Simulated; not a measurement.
Computed with an electronic-structure code, not measured. Plane-wave DFT: an element X is put into a periodic supercell of the crystal below and the atoms relax. X is one of the candidates, and is told by the neutral defect's formation energy over the elements (uncorrected), its moments where the run had spin, and its relaxed neighbours, eight at most.

```
cell
1.0
     3.9725    0.0000    0.0000
     0.0000    2.8904    2.9154
     0.0000   -2.8904    2.9154
Ba Ti O
1 1 3
Direct
  0.0000 0.0083 0.0083
  0.5000 0.5245 0.5245
  0.5000 0.9732 0.4899
  0.5000 0.4899 0.9732
  0.0000 0.4841 0.4841
```

host atoms in supercell: 30
functional: PBE
wave cutoff: 420 eV
k mesh: 2, 2, 2
k shift: 0.5, 0.5, 0.5 mesh steps
gaussian smearing: 0.02 eV
start displacement: 0 angstrom
electrons started on: no chosen atoms
candidate elements: N, Sc, Mn, Se, Nb, Bi
found formation energy: 7.745 eV
found moment change of cell: 0 muB
found largest move from host sites: 0.225 angstrom
found added atom moment: 0 muB

```tsv
supercell vector	supercell times a (host cell vectors)	supercell times b (host cell vectors)	supercell times c (host cell vectors)
A	1	-1	-1
B	-1	-1	-1
C	0	1	-2
```

| change element | change kind | change place a (host cell vectors) | change place b (host cell vectors) | change place c (host cell vectors) |
| --- | --- | --- | --- | --- |
| X | on Ti | 0.5 | -0.4755 | -2.4755 |

```tsv
found neighbour element	found neighbour distance (angstrom)
O	2.117
O	2.117
O	2.161
O	2.191
O	2.24
O	2.253
```

**Question.** Which element is X?

**Answer.** Bi.

Caveats: the atoms kept the symmetry of the start, so a distorted state could lie lower; the supercell is small; the odd electron ends without a moment, so a state with one unpaired electron may lie lower.

Run times: 5 timed runs behind this took 3.9 to 98 s of wall time each (median 16 s), on 8 threads of Arm Neoverse V1. For example: PBE single point (30 atoms), 3.9 s; PBE cell relaxation (5 atoms), 16 s; PBE phonon run, 27 s; PBE relaxation (30 atoms), 98 s. Launch command: `dft run input.yaml --threads 8 --pin off --max-ram 16384MiB --backend cpu --events-out ev --progress --plain --runs-dir out`. This isn't a like-for-like benchmark. The machines were shared, and the program was a development build.
